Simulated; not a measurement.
## YSe: strain energy, fitted

YSe, Fm-3m, a = 5.689 Å. The structure is a COD entry; whether it is the stable form wasn't checked. The program: PBEsol, PAW, 420 eV, Γ-centred 10×10×8 mesh on 4 atoms, Gaussian smearing 0.10 eV; no spin polarisation. Series: uniaxial strain along a, with b, c and atoms relaxed; x is the strain in per cent. The axes a, b, c are those of the computed cell (4.023, 4.023, 5.689 Å), along [1 1 0], [-1 1 0], [0 0 1] of the cell named above. y is the free energy over the unstrained cell, V0 = 23.015 Å³/atom.

```
x (%) y (meV/atom)
 -4.5             ?
 -3.0          2.91
 -1.5          0.58
  0.0          0.00
  1.5          0.63
  3.0          2.90
```

Fit y = c2 x² + c3 x³ to the other rows, turn c2 into a modulus, and predict the missing energy.

Least squares on the rows shown. y = 0.3196 x² − 6.838×10⁻⁵ x³. In eV per unit strain² c2 is 3.196; this is Young's modulus along the axis (E = ½ Y V0 ε²): 2 × 3.196 × 160.2 / (23.015) = 44 GPa. With a term in x⁴ added, the coefficient of x² becomes 0.2509, 21 % less, which shows how far this figure hangs on the form. At x = -4.5 the fit asked for gives 6.48 meV/atom. The run gave 7.53 meV/atom, so the fit is 1.05 meV/atom too low, 14 % of the span of the series, against an rms of 0.09 meV/atom on the fitted rows. The row lies outside the fitted range. With a term in x⁴ added, a fit to the same known rows predicts 8.36 meV/atom, a smaller miss on the other side.

Wall time of the runs with 4 atoms in the input, where recorded: PBEsol single point, 8.7 s; PBEsol cell relaxation (5 runs), 92 s to 2.1 min each. They ran on one thread (processor not recorded). Each time covers all that its run computed. The program was a development build.
